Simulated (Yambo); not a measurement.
# CdO (P6_3mc) in Yambo: notebook

One crystal, CdO, is run at these levels: PBEsol; tasks: optical spectrum, optical spectrum by the Bethe-Salpeter equation.

Everything below comes from runs of Yambo 5.3.0. Logs are shortened: lines on timing, memory, paths and dates and some standing lists are left out, and cuts for length are marked.

## (1) The structure

The structure is hexagonal, space group P6_3mc (No. 186). Conventional cell: a = 3.644 Å, b = 3.644 Å, c = 5.728 Å, α = 90.00°, β = 90.00°, γ = 120.00°. Around Cd (site symmetry 3m) lie 4 O at 2.20 to 2.22 Å. O (site symmetry 3m) has 4 Cd at 2.20 to 2.22 Å as nearest neighbours.

Measurements of this composition are mostly on another form, of space group No. 225.

## (2) Optical spectrum, PBEsol

Contents of optics0.in:

```
optics
chi
Chimod= "IP"
% BndsRnXd
 1 | 51 |
%
% LongDrXd
 1 | 0 | 0 |
%
% QpntsRXd
 1 | 1 |
%
% EnRngeXd
 0 | 20 | eV
%
% DmRngeXd
 0.1 | 0.1 | eV
%
ETStpsXd= 200
```

Contents of scf.in:

```
&CONTROL
  calculation = 'scf'
  prefix = 'pwscf'
  outdir = './tmp'
  pseudo_dir = './pseudo'
/
&SYSTEM
  ibrav = 0
  nat = 4
  ntyp = 2
  ecutwfc = 102
  nbnd = 36
  occupations = 'smearing'
  smearing = 'fd'
  degauss = 0.00367493
  force_symmorphic = .true.
/
&ELECTRONS
  conv_thr = 8d-10
  electron_maxstep = 120
  mixing_beta = 0.5
/
ATOMIC_SPECIES
Cd   112.4140 Cd.upf
O     15.9990 O.upf
CELL_PARAMETERS angstrom
   3.6438946123    0.0000000000    0.0000000000
  -1.8219473062    3.1557053030    0.0000000000
   0.0000000000    0.0000000000    5.7284941100
ATOMIC_POSITIONS crystal
Cd     0.3333333333    0.6666666667    0.9986615200
Cd     0.6666666667    0.3333333333    0.4986615200
O      0.3333333333    0.6666666667    0.3862384800
O      0.6666666667    0.3333333333    0.8862384800
K_POINTS automatic
12 12 6 0 0 0
```

Contents of nscf.in:

```
&CONTROL
  calculation = 'nscf'
  prefix = 'pwscf'
  outdir = './tmp'
  pseudo_dir = './pseudo'
/
&SYSTEM
  ibrav = 0
  nat = 4
  ntyp = 2
  ecutwfc = 102
  nbnd = 56
  occupations = 'smearing'
  smearing = 'fd'
  degauss = 0.00367493
  force_symmorphic = .true.
/
&ELECTRONS
  conv_thr = 1d-08
  diago_full_acc = .true.
  diago_thr_init = 1d-06
/
ATOMIC_SPECIES
Cd   112.4140 Cd.upf
O     15.9990 O.upf
CELL_PARAMETERS angstrom
   3.6438946123    0.0000000000    0.0000000000
  -1.8219473062    3.1557053030    0.0000000000
   0.0000000000    0.0000000000    5.7284941100
ATOMIC_POSITIONS crystal
Cd     0.3333333333    0.6666666667    0.9986615200
Cd     0.6666666667    0.3333333333    0.4986615200
O      0.3333333333    0.6666666667    0.3862384800
O      0.6666666667    0.3333333333    0.8862384800
K_POINTS automatic
6 6 4 0 0 0
```

Potentials or basis: PseudoDojo 0.4.1 SR PBEsol standard.

Run with:

```sh
> OMP_NUM_THREADS=1 pw.x -in scf.in > scf.out
> OMP_NUM_THREADS=1 pw.x -in nscf.in > nscf.out
> cd tmp/pwscf.save; p2y; mv SAVE ../..; cd ../..
> OMP_NUM_THREADS=1 yambo
> OMP_NUM_THREADS=1 yambo -F optics0.in -J optics0 -C optics0_out
```

Yambo's report:

```text
[... sections 02.01 to 02.04 as in the set-up run ...]

[... 5 lines left out ...]
  [X] Bosonic    Temperature                        :  0.258606E-1   300.100    [eV K]
  [X] Finite Temperature mode                       : yes
  [X] El. density                                   :  0.78941E+24 [cm-3]
  [X] Fermi Level                                   :  8.650142 [eV]

  [X] === Gaps and Widths ===
  [X] Conduction Band Min                           :  8.650142 [eV]
  [X] Valence Band Max                              :  8.650142 [eV]
  [X] Filled Bands                                  :  24
  [X] Metallic Bands                                :  25  27
  [X] Empty Bands                                   :   28   56

  [X] === Metallic Characters ===
  [X] N of el / N of met el                         :  52.00000   4.00417
  [X] Average metallic occ.                         :  0.333680

  [WARNING] [X] Metallic system

 [03] Transferred momenta grid and indexing
 ==========================================

 IBZ Q-points                                      :  24
 BZ  Q-points                                      :  144

 K/Q-points units:
 rlu = crystal or reduced units; cc = cartesian coordinates; iku = interal k-units

 Q [ 1]         [rlu]:  0.000000  0.000000  0.000000
 Q [ 2]         [rlu]:  0.000000  0.000000  0.250000
 Q [ 3]         [rlu]:  0.000000  0.000000 -0.500000
 Q [ 4]         [rlu]:  0.76959E-17  0.16667       0.0000
 Q [ 5]         [rlu]:  0.76959E-17  0.16667      0.25000
 Q [ 6]         [rlu]:  0.76959E-17  0.16667     -0.50000
 Q [ 7]         [rlu]:  0.15392E-16  0.33333       0.0000
 Q [ 8]         [rlu]:  0.15392E-16  0.33333      0.25000
 Q [ 9]         [rlu]:  0.15392E-16  0.33333     -0.50000
 Q [10]         [rlu]: -0.23088E-16 -0.50000       0.0000
 Q [11]         [rlu]: -0.23088E-16 -0.50000      0.25000
 Q [12]         [rlu]: -0.23088E-16 -0.50000     -0.50000
 Q [13]         [rlu]:  0.166667  0.166667  0.000000
 Q [14]         [rlu]:  0.166667  0.166667  0.250000
 Q [15]         [rlu]:  0.166667  0.166667 -0.500000
 Q [16]         [rlu]:  0.166667  0.333333  0.000000
 Q [17]         [rlu]:  0.166667  0.333333  0.250000
 Q [18]         [rlu]:  0.166667  0.333333 -0.500000
 Q [19]         [rlu]:  0.333333  0.333333  0.000000
 Q [20]         [rlu]:  0.333333  0.333333  0.250000
 Q [21]         [rlu]:  0.333333  0.333333 -0.500000
 Q [22]         [rlu]: -0.76959E-17 -0.16667      0.25000
 Q [23]         [rlu]: -0.15392E-16 -0.33333      0.25000
 Q [24]         [rlu]: -0.166667 -0.333333  0.250000

 [WARNING] [Xd] User bands 1-51 break level degeneracy

 [04] Dipoles
 ============

  [04.01] Setup: observables and procedures
  =========================================

  [WARNING] [x,Vnl] slows the Dipoles computation. To neglect it rename the ns.kb_pp file
  [WF-Oscillators/G space/Transverse up loader] Normalization (few states)  min/max  :  0.12266E-17   1.0000

  [WR./optics0//ndb.dipoles]------------------------------------------------------
   Brillouin Zone Q/K grids (IBZ/BZ)                :   24  144   24  144
   RL vectors                                       :   9331 [WF]
   Fragmentation                                    : yes
   Electronic Temperature                           :  300.1000 [K]
   Bosonic    Temperature                           :  300.1000 [K]
   DIP band range                                   :    1   51
   DIP band range limits                            :  27  25
   DIP e/h energy range                             : -1.000000 -1.000000 [eV]
   RL vectors in the sum                            :   9331
   [r,Vnl] included                                 : yes
   Bands ordered                                    : yes
   Direct v evaluation                              : no
   Approach used                                    : G-space v
   Dipoles computed                                 : R V P [G-space]
   Wavefunctions                                    : Perdew, Burke & Ernzerhof SOL(X)+Perdew, Burke & Ernzerhof SOL(C)

  [WARNING] [r,Vnl^pseudo] included in position and velocity dipoles.

  [WARNING] In case H contains other non local terms, these are neglected

 [05] Optics
 ===========

 [X-CG] R(p) Tot o/o(of R):    8638   98385     100

 [WARNING] The system is a metal but Drude term not included.
```

Wall time 19 min (1 thread of Intel Xeon at 2.50GHz (Skylake/Cascade Lake), shared host); peak memory 0.27 GiB.

Results:

```
Band gap on the k mesh, mean-field level : none (metal or under the smearing width)
```

Dielectric function (along the field direction of the input):
```
energy (eV)  real part  imaginary part
       0.30       3.01           23.45
       0.90       6.65            2.41
       1.61       3.07            1.55
       2.31       2.81            1.26
       3.02       4.66            1.34
       3.62       2.45            2.79
       4.32       3.76            0.93
       5.03       2.66            4.26
       5.73       2.65            2.32
       6.33       2.55            1.36
       7.04       3.17            1.53
       7.74       3.34            2.84
       8.44       3.09            4.66
       9.05       2.08            3.79
       9.75       0.33            3.19
      10.45       1.25            3.94
      11.16      -0.28            2.76
      11.76      -0.12            2.62
      12.46      -0.02            2.51
      13.17      -0.87            1.66
      13.87      -0.01            0.98
      14.47       0.44            0.86
      15.18       0.35            0.95
      15.88       0.24            0.66
      16.58       0.32            0.73
      17.19       0.68            0.58
      17.89       0.31            0.90
      18.59       0.58            0.75
      19.30       0.55            0.73
      20.00       0.71            0.78
```

Caveat: the intraband (Drude) term of the metal is left out; the ground state has no gap, which makes the many-body step unreliable; spectra need much finer meshes, so this one isn't converged; independent-particle spectra lack excitons.

## (3) Optical spectrum, PBEsol

Contents of optics1.in:

```
optics
chi
Chimod= "HARTREE"
% BndsRnXd
 1 | 51 |
%
NGsBlkXd= 3 Ry
% LongDrXd
 1 | 0 | 0 |
%
% QpntsRXd
 1 | 1 |
%
% EnRngeXd
 0 | 20 | eV
%
% DmRngeXd
 0.1 | 0.1 | eV
%
ETStpsXd= 200
```

scf.in is that of step 2.

nscf.in is that of step 2.

Potentials or basis: PseudoDojo 0.4.1 SR PBEsol standard.

Run with:

```sh
> OMP_NUM_THREADS=1 pw.x -in scf.in > scf.out
> OMP_NUM_THREADS=1 pw.x -in nscf.in > nscf.out
> cd tmp/pwscf.save; p2y; mv SAVE ../..; cd ../..
> OMP_NUM_THREADS=1 yambo
> OMP_NUM_THREADS=1 yambo -F optics1.in -J optics1 -C optics1_out
```

Yambo's report:

```text
[... sections 02.01 to 02.04 as in the set-up run ...]

[... 5 lines left out ...]
  [X] Bosonic    Temperature                        :  0.258606E-1   300.100    [eV K]
  [X] Finite Temperature mode                       : yes
  [X] El. density                                   :  0.78941E+24 [cm-3]
  [X] Fermi Level                                   :  8.650142 [eV]

  [X] === Gaps and Widths ===
  [X] Conduction Band Min                           :  8.650142 [eV]
  [X] Valence Band Max                              :  8.650142 [eV]
  [X] Filled Bands                                  :  24
  [X] Metallic Bands                                :  25  27
  [X] Empty Bands                                   :   28   56

  [X] === Metallic Characters ===
  [X] N of el / N of met el                         :  52.00000   4.00417
  [X] Average metallic occ.                         :  0.333680

  [WARNING] [X] Metallic system

 [03] Transferred momenta grid and indexing
 ==========================================

 IBZ Q-points                                      :  24
 BZ  Q-points                                      :  144

 K/Q-points units:
 rlu = crystal or reduced units; cc = cartesian coordinates; iku = interal k-units

 Q [ 1]         [rlu]:  0.000000  0.000000  0.000000
 Q [ 2]         [rlu]:  0.000000  0.000000  0.250000
 Q [ 3]         [rlu]:  0.000000  0.000000 -0.500000
 Q [ 4]         [rlu]:  0.76959E-17  0.16667       0.0000
 Q [ 5]         [rlu]:  0.76959E-17  0.16667      0.25000
 Q [ 6]         [rlu]:  0.76959E-17  0.16667     -0.50000
 Q [ 7]         [rlu]:  0.15392E-16  0.33333       0.0000
 Q [ 8]         [rlu]:  0.15392E-16  0.33333      0.25000
 Q [ 9]         [rlu]:  0.15392E-16  0.33333     -0.50000
 Q [10]         [rlu]: -0.23088E-16 -0.50000       0.0000
 Q [11]         [rlu]: -0.23088E-16 -0.50000      0.25000
 Q [12]         [rlu]: -0.23088E-16 -0.50000     -0.50000
 Q [13]         [rlu]:  0.166667  0.166667  0.000000
 Q [14]         [rlu]:  0.166667  0.166667  0.250000
 Q [15]         [rlu]:  0.166667  0.166667 -0.500000
 Q [16]         [rlu]:  0.166667  0.333333  0.000000
 Q [17]         [rlu]:  0.166667  0.333333  0.250000
 Q [18]         [rlu]:  0.166667  0.333333 -0.500000
 Q [19]         [rlu]:  0.333333  0.333333  0.000000
 Q [20]         [rlu]:  0.333333  0.333333  0.250000
 Q [21]         [rlu]:  0.333333  0.333333 -0.500000
 Q [22]         [rlu]: -0.76959E-17 -0.16667      0.25000
 Q [23]         [rlu]: -0.15392E-16 -0.33333      0.25000
 Q [24]         [rlu]: -0.166667 -0.333333  0.250000

 [WARNING] [Xd] User bands 1-51 break level degeneracy

 [04] Dipoles
 ============

  [04.01] Setup: observables and procedures
  =========================================

  [WARNING] [x,Vnl] slows the Dipoles computation. To neglect it rename the ns.kb_pp file
  [WF-Oscillators/G space/Transverse up loader] Normalization (few states)  min/max  :  0.12266E-17   1.0000

  [WR./optics1//ndb.dipoles]------------------------------------------------------
   Brillouin Zone Q/K grids (IBZ/BZ)                :   24  144   24  144
   RL vectors                                       :   9331 [WF]
   Fragmentation                                    : yes
   Electronic Temperature                           :  300.1000 [K]
   Bosonic    Temperature                           :  300.1000 [K]
   DIP band range                                   :    1   51
   DIP band range limits                            :  27  25
   DIP e/h energy range                             : -1.000000 -1.000000 [eV]
   RL vectors in the sum                            :   9331
   [r,Vnl] included                                 : yes
   Bands ordered                                    : yes
   Direct v evaluation                              : no
   Approach used                                    : G-space v
   Dipoles computed                                 : R V P [G-space]
   Wavefunctions                                    : Perdew, Burke & Ernzerhof SOL(X)+Perdew, Burke & Ernzerhof SOL(C)

  [WARNING] [r,Vnl^pseudo] included in position and velocity dipoles.

  [WARNING] In case H contains other non local terms, these are neglected

 [05] Optics
 ===========

 [X-CG] R(p) Tot o/o(of R):    8638   98385     100

 [WARNING] The system is a metal but Drude term not included.
```

o-optics1.eps_q1_inv_rpa_dyson:

```text
# Absorption @ Q(1):   1.00000000      0.00000000      0.00000000    [q->0 direction]
#
# [ X ] Hartree size                              :   37
# [GEN] GF Energies                               : Perdew, Burke & Ernzerhof SOL(X)+Perdew, Burke & Ernzerhof SOL(C)
# [GEN] Green`s Function                          : Retarded
#
# [GEN] Gauge                                     : Length
# [GEN] [r,Vnl] included                          : yes
#
#    E[1] [eV]          Im(eps)            Re(eps)            Im(eps_o)          Re(eps_o)
#
        0.000000           0.17391E-14        40.87560          -0.12940E-14        41.17877
        0.100503           20.35970           28.53651           20.41148           28.75944
        0.201005           20.13721           17.11469           20.21201           17.36733
        0.301508           23.33673           2.869752           23.44707           3.011942
        0.402010           9.988336          -3.207559           10.02761          -3.083900
        0.502513           4.337991          -0.207838           4.355557          -0.072112
[... 192 lines left out ...]
        19.89950           0.536361           0.814524           0.618984           0.773303
        20.00000           0.688296           0.795708           0.777153           0.708816
#
```

Run time: 20 min. Hardware: 1 thread of Intel Xeon at 2.50GHz (Skylake/Cascade Lake), shared host; peak memory 0.67 GiB.

What came out:

* Band gap on the k mesh, mean-field level: none (metal or under the smearing width)

Dielectric function (along the field direction of the input):
```tsv
energy (eV)	real part	imaginary part
0.30	2.87	23.34
0.80	5.11	1.70
1.31	4.91	3.30
1.81	5.16	1.82
2.31	2.55	1.25
2.81	3.39	0.89
3.32	5.61	3.36
3.82	1.93	3.05
4.32	3.44	0.89
4.82	4.63	2.78
5.33	1.11	2.36
5.83	2.38	2.03
6.33	2.24	1.26
6.83	2.07	1.21
7.34	3.03	1.43
7.84	2.99	2.25
8.34	3.65	2.88
8.84	2.72	2.95
9.35	1.57	3.30
9.85	0.64	2.59
10.35	2.00	2.73
10.85	1.01	3.35
11.36	0.57	1.95
11.86	0.27	1.86
12.36	0.07	2.54
12.86	-0.19	2.23
13.37	-0.23	1.62
13.87	0.06	0.93
14.37	0.18	0.70
14.87	0.05	0.96
15.38	0.38	1.06
15.88	0.32	0.65
16.38	0.49	0.84
16.88	0.55	0.57
17.39	0.95	0.69
17.89	0.42	0.91
18.39	0.64	0.75
18.89	0.66	0.62
19.40	0.54	0.73
20.00	0.80	0.69
```

Caveat: the intraband (Drude) term of the metal is left out; the ground state has no gap, which makes the many-body step unreliable; spectra need much finer meshes, so this one isn't converged; these spectra lack excitons.

(Continued in part 2 of 3.)
